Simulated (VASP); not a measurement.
A calculation with VASP 6.6.1 of NaHg2 (native input, structure from a POSCAR):

The input INCAR:

```
ALGO = Fast ; EDIFF = 1E-7
ENCUT = 520 ; GGA = PS
ISIF = 2 ; ISMEAR = 0
LASPH = T ; LCHARG = F
LREAL = F ; LWAVE = F
NELM = 60 ; PREC = Accurate
SIGMA = 0.1
```

The input KPOINTS:

```
k-points
0
Gamma
  6 6 8
```

POSCAR

```
NaHg2
1.0
    5.0290000000      0.0000000000      0.0000000000
   -2.5145000000      4.3552417556      0.0000000000
    0.0000000000      0.0000000000      3.2304000000
Hg Na
2 1
Cartesian
    2.5145000003      1.4517472517      1.6152000000
   -0.0000000003      2.9034945039      1.6152000000
    0.0000000000      0.0000000000      0.0000000000
```

Potentials or basis: VASP PAW PBE potentials, release 64 (Hg, Na_pv).

Command:

```bash
$ cat potpaw_PBE.64/Hg/POTCAR potpaw_PBE.64/Na_pv/POTCAR > POTCAR
$ mpirun -np 1 vasp_std > vasp.out
```

Problem. Write the same calculation in another form: ASE script, structure from a P1 CIF.

Solution. As run:

Contents of run.py:

```python
from ase.calculators.vasp import Vasp
from ase.dft.bandgap import bandgap
from ase.io import read

atoms = read('NaHg2.cif')
calc = Vasp(
    directory='calc',
    xc='pbesol',
    pp='PBE',
    setups='recommended',
    prec='Accurate',
    encut=520,
    ediff=1e-06,
    ismear=0,
    sigma=0.1,
    lreal=False,
    lasph=True,
    nelm=60,
    algo='Normal',
    isif=2,
    lwave=False,
    lcharg=True,
    lelf=True,
    lvhar=True,
    kpts=[6, 6, 8],
    gamma=True,
)
atoms.calc = calc

print('energy (eV):', atoms.get_potential_energy())
print('free energy (eV):', atoms.get_potential_energy(force_consistent=True))
print('forces (eV/A):')
print(atoms.get_forces())
print('stress (eV/A^3, Voigt):', atoms.get_stress())
print('Fermi level (eV):', calc.get_fermi_level())
gap, top, bottom = bandgap(calc)
print('band gap (eV):', gap, 'from (spin, k, band)', top, 'to', bottom)
```

NaHg2.cif

```cif
data_NaHg2
_cell_length_a 5.02900000
_cell_length_b 5.02900000
_cell_length_c 3.23040000
_cell_angle_alpha 90.00000000
_cell_angle_beta 90.00000000
_cell_angle_gamma 120.00000000
_space_group_name_H-M_alt 'P1'
_space_group_name_Hall 'P 1'
_space_group_IT_number 1
loop_
_space_group_symop_operation_xyz
'x,y,z'
loop_
_atom_site_label
_atom_site_type_symbol
_atom_site_symmetry_multiplicity
_atom_site_Wyckoff_symbol
_atom_site_fract_x
_atom_site_fract_y
_atom_site_fract_z
_atom_site_occupancy
Hg1 Hg 1 a 0.6666666667 0.3333333333 0.5000000000 1
Hg2 Hg 1 a 0.3333333333 0.6666666667 0.5000000000 1
Na1 Na 1 a 0.0000000000 0.0000000000 0.0000000000 1
```

Potentials or basis: VASP PAW PBE potentials, release 64 (Hg, Na_pv).

The run is started by

```console
$ python run.py
```

Both were run:

|  | native input, structure from a POSCAR | ASE script, structure from a P1 CIF |
| --- | --- | --- |
| Pressure | -0.2 GPa | -0.2 GPa |
| Band gap on the k mesh | none (metal or under the smearing width) | none (metal or under the smearing width) |

Keys that steer only the numerical path or the files written may differ.

Caveat: the PAW data sets were made with another functional, which shifts forces and pressure a little.

Time and hardware: of two timed runs behind this (PBEsol single point; inputs of 3 atoms), the shorter took 18 s of wall time and the longer 19 s, on one MPI rank of Intel Xeon 6975P-C (Granite Rapids). The hosts were shared with other jobs, which can slow a run.
